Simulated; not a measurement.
Relax this structure to zero stress and force, keeping its symmetry:

```
Zr Cd
1.0
    -2.19128    2.19128    4.61434
     2.19128   -2.19128    4.61434
     2.19128    2.19128   -4.61434
Zr Cd
3 1
Direct
  0.75000 0.25000 0.50000
  0.25000 0.75000 0.50000
  0.50000 0.50000 0.00000
  0.00000 0.00000 0.00000
```

The calculation used DFT PBE, scalar-relativistic, plane waves, PAW.

Plane waves to 420 eV, a k mesh through Γ of 14×14×14 on the computed 4-atom cell and Gaussian smearing (0.10 eV); no spin polarisation.

Task: What does it relax to?

Result: The volume increases by 0.09 Å³/atom to 22.24 Å³/atom, and the energy falls by 0.2 meV/atom. Final structure:
```cif
data_structure
_symmetry_space_group_name_H-M 'I4/mmm'
_symmetry_Int_Tables_number 139
_cell_length_a 4.3954
_cell_length_b 4.3954
_cell_length_c 9.2113
_cell_angle_alpha 90.000
_cell_angle_beta 90.000
_cell_angle_gamma 90.000
_cell_volume 177.96
loop_
_atom_site_label
_atom_site_type_symbol
_atom_site_symmetry_multiplicity
_atom_site_Wyckoff_symbol
_atom_site_fract_x
_atom_site_fract_y
_atom_site_fract_z
_atom_site_occupancy
Zr1 Zr 4 d 0.00000 0.50000 0.25000 1
Zr2 Zr 2 b 0.50000 0.50000 0.00000 1
Cd1 Cd 2 a 0.00000 0.00000 0.00000 1
```

Cost: 1 run of about 2.3 core-minutes, on Intel Xeon Platinum 8488C (Sapphire Rapids) (shared hosts).